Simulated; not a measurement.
The cell is BiTeBr (P3m1) from a database structure; cell and atoms were relaxed with r2SCAN+rVV10. Around Bi lie 3 Te at 3.02 Å and 3 Br at 3.10 Å; around Te lie 3 Bi at 3.02 Å; around Br lie 3 Bi at 3.10 Å.

Space group P3m1 (No. 156). a = 4.284 Å, b = 4.284 Å, c = 6.610 Å, α = 90.00°, β = 90.00°, γ = 120.00°

| atom | site | symmetry | x | y | z |
| --- | --- | --- | --- | --- | --- |
| Bi | 1a | 3m. | 0.0000 | 0.0000 | 0.0071 |
| Te | 1b | 3m. | 0.3333 | 0.6667 | 0.2695 |
| Br | 1c | 3m. | 0.6667 | 0.3333 | 0.7234 |

4 runs of a PAW code on this cell differ in the functional (and in the settings that go with it). Levels are in eV from each run's valence top; v1 is the last filled band, c1 the first empty one.

Run A, mean stress -1.8 GPa (compression positive):
```tsv
point	v5	v3	v1	c1	c2	c3
Γ	-1.87	-0.88	-0.68	1.52	2.32	2.32
M	-3.30	-2.25	-0.60	1.75	2.83	3.94
K	-3.26	-2.33	-1.32	3.26	3.88	3.90
A	-1.90	-0.56	-0.02	1.03	2.07	2.07
L	-2.67	-1.74	-1.11	2.46	2.68	3.38
H	-3.78	-1.25	-0.53	2.00	2.89	3.31
```

Run B, mean stress +0.3 GPa (compression positive):
```tsv
point	v5	v3	v1	c1	c2	c3
Γ	-2.36	-0.95	-0.84	2.74	3.54	3.54
M	-3.85	-2.62	-0.77	3.01	4.13	5.38
K	-3.80	-2.75	-1.51	4.61	5.32	5.38
A	-2.39	-0.72	-0.02	2.28	3.26	3.26
L	-3.16	-1.96	-1.40	3.75	3.97	4.75
H	-4.38	-1.59	-0.67	3.26	4.30	4.70
```

Run C, mean stress +0.5 GPa (compression positive):
```tsv
point	v5	v3	v1	c1	c2	c3
Γ	-2.21	-0.90	-0.83	2.26	2.97	2.97
M	-3.64	-2.48	-0.72	2.54	3.57	4.79
K	-3.61	-2.61	-1.43	4.02	4.71	4.80
A	-2.24	-0.71	-0.01	1.84	2.71	2.71
L	-3.00	-1.86	-1.32	3.24	3.44	4.14
H	-4.14	-1.51	-0.63	2.76	3.78	4.12
```

Run D, mean stress +0.8 GPa (compression positive):
```tsv
point	v5	v3	v1	c1	c2	c3
Γ	-2.05	-0.85	-0.78	1.85	2.53	2.53
M	-3.44	-2.34	-0.67	2.13	3.11	4.28
K	-3.41	-2.46	-1.35	3.54	4.21	4.30
A	-2.08	-0.66	-0.01	1.45	2.29	2.29
L	-2.82	-1.77	-1.22	2.80	3.00	3.66
H	-3.92	-1.40	-0.58	2.34	3.32	3.64
```

Question: Match the runs to LDA, r2SCAN, r2SCANh, PBE0.

Answer: A is LDA, B is PBE0, C is r2SCANh, D is r2SCAN. In order of the gap: LDA 1.03, r2SCAN 1.45, r2SCANh 1.84, PBE0 2.28 eV.

Calculated for a static, non-magnetic cell.

Spin-orbit coupling is left out; in compounds of Pb, Bi, Tl or Hg it can lower a gap by up to about 1 eV, split its edges or invert the bands.

The program warns that its thresholds are loose for a hybrid's stress.

The meshes of the hybrids are coarse, so their gaps aren't converged to the digits shown.

Cost: 7 timed runs behind this (inputs of 3 atoms) took 6.2 to 92 s of wall time each (median 18 s), on 2 threads of AMD EPYC 7R13 (Zen 3), plus one NVIDIA H100 GPU for 2 of the runs. Of these: LDA single point, 6.2 s on 2 threads; PBE band structure, 10 s on 2 threads; r2SCAN single point, 18 s on 2 threads; r2SCAN+rVV10 relaxation, 54 s on 2 threads; r2SCANh single point, 63 s on one NVIDIA H100 GPU, with 2 threads; PBE0 single point, 92 s on one NVIDIA H100 GPU, with 2 threads. This isn't a like-for-like benchmark. The hosts were shared with other jobs. The program was a development build.
